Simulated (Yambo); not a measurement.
Something may be wrong with this Yambo 5.3.0 calculation of Cu.

File g0w013.in:

```
gw0
dyson
el_el_corr
rim_cut
HF_and_locXC
ppa
em1d
RandQpts= 1000000
RandGvec= 50 RL
EXXRLvcs= 92 Ry
VXCRLvcs= 92 Ry
Chimod= "HARTREE"
% BndsRnXp
 1 | 30 |
%
NGsBlkXp= 2 Ry
% LongDrXp
 1 | 1 | 1 |
%
PPAPntXp= 27.21138 eV
% GbndRnge
 1 | 30 |
%
GDamping= 5.0 eV
GTermKind= "none"
DysSolver= "n"
ExtendOut
% QPkrange
 1 | 1 | 9 | 11 |
%
```

The input scf.in:

```
&CONTROL
  calculation = 'scf'
  prefix = 'pwscf'
  outdir = './tmp'
  pseudo_dir = './pseudo'
/
&SYSTEM
  ibrav = 0
  A = 2.55619101
  nat = 1
  ntyp = 1
  ecutwfc = 92
  nbnd = 16
  occupations = 'smearing'
  smearing = 'fd'
  degauss = 0.00367493
  force_symmorphic = .true.
/
&ELECTRONS
  conv_thr = 2d-10
  electron_maxstep = 120
  mixing_beta = 0.5
/
ATOMIC_SPECIES
Cu    63.5460 Cu.upf
CELL_PARAMETERS alat
   0.0000000000    0.7071067823    0.7071067823
   0.7071067823    0.0000000000    0.7071067823
   0.7071067823    0.7071067823    0.0000000000
ATOMIC_POSITIONS alat
Cu     0.0000000000    0.0000000000    0.0000000000
K_POINTS automatic
12 12 12 0 0 0
```

File nscf.in:

```
&CONTROL
  calculation = 'nscf'
  prefix = 'pwscf'
  outdir = './tmp'
  pseudo_dir = './pseudo'
/
&SYSTEM
  ibrav = 0
  A = 2.55619101
  nat = 1
  ntyp = 1
  ecutwfc = 92
  nbnd = 130
  occupations = 'smearing'
  smearing = 'fd'
  degauss = 0.00367493
  force_symmorphic = .true.
/
&ELECTRONS
  conv_thr = 1d-08
  diago_full_acc = .true.
  diago_thr_init = 1d-06
/
ATOMIC_SPECIES
Cu    63.5460 Cu.upf
CELL_PARAMETERS alat
   0.0000000000    0.7071067823    0.7071067823
   0.7071067823    0.0000000000    0.7071067823
   0.7071067823    0.7071067823    0.0000000000
ATOMIC_POSITIONS alat
Cu     0.0000000000    0.0000000000    0.0000000000
K_POINTS automatic
6 6 6 0 0 0
```

Potentials or basis: PseudoDojo 0.4.1 SR PBE standard.

Launch:

```console
$ OMP_NUM_THREADS=1 pw.x -in scf.in > scf.out
$ OMP_NUM_THREADS=1 pw.x -in nscf.in > nscf.out
$ cd tmp/pwscf.save; p2y; mv SAVE ../..; cd ../..
$ OMP_NUM_THREADS=1 yambo
$ mkdir -p g0w013; ln -s $PWD/g0w00/ndb.RIM g0w013/
$ OMP_NUM_THREADS=1 yambo -F g0w013.in -J g0w013 -C g0w013_out
```

Yambo's report:

```text
[... sections 02.01 to 02.04 as in the set-up run ...]

  [02.05] Energies & Occupations
  ==============================

  [X] === General ===
  [X] Electronic Temperature                        :  0.258606E-1   300.100    [eV K]
  [X] Bosonic    Temperature                        :  0.258606E-1   300.100    [eV K]
  [X] Finite Temperature mode                       : yes
  [X] El. density                                   :  0.16088E+25 [cm-3]
  [X] Fermi Level                                   :  17.35095 [eV]

[... 5 lines left out ...]
  [X] Empty Bands                                   :   11  130

[... 1 line left out ...]
[... 249 lines left out ...]
   PPA    diel. fun.  energies                      : Perdew, Burke & Ernzerhof(X)+Perdew, Burke & Ernzerhof(C)
   wavefunctions                                    : Perdew, Burke & Ernzerhof(X)+Perdew, Burke & Ernzerhof(C)
   QP tot states                                    :  3
   GW solver                                        : Newton
   GW approximation                                 : PPA
   PPA imaginary Energy                             :  27.21138 ev
   RIM G`s                                          :   51
   RIM random pts                                   :  1000000
   dS/dw steps                                      :  2
   dS/dw step                                       :  0.100000 ev
   X G`s                                            :   9 used
   X G`s                                            :   9 disk
   X bands                                          :   1  30
   X poles                                          :  100.0000 o/o
   X e/h E range                                    : -1.000000 -1.000000 ev
   X Hxc Kernel                                     : HARTREE
   X BZ energy Double Grid                          : no
   X Optical Averaged directions                    : none
   Sc/G bands                                       :   1  30
   Sc/G damping                                     :  5.000000 ev
   Sc bands terminator                              : no
   Sx RL components                                 :  1291

   QP @ state[ 1 ] K range                          :  1  1
   QP @ state[ 1 ] b range                          :   9  11
   GF energies kind                                 : Perdew, Burke & Ernzerhof(X)+Perdew, Burke & Ernzerhof(C)
   GF WF`s kind                                     : Perdew, Burke & Ernzerhof(X)+Perdew, Burke & Ernzerhof(C)
   Xs energies kind                                 : Perdew, Burke & Ernzerhof(X)+Perdew, Burke & Ernzerhof(C)
   Xs WF`s kind                                     : Perdew, Burke & Ernzerhof(X)+Perdew, Burke & Ernzerhof(C)
```

**Question.** How did it end, and where is the flaw?

**Answer.** The calculation finished and met its thresholds. The input holds a flaw that was put in on purpose: damping far too large. The program doesn't stop on it, so the numbers can't be trusted though the run ends normally.

Cost: the Yambo run behind this took 71 s of wall time on one thread of Arm Neoverse V1. The host was shared, so the time is rough. The ground-state run before it isn't counted.
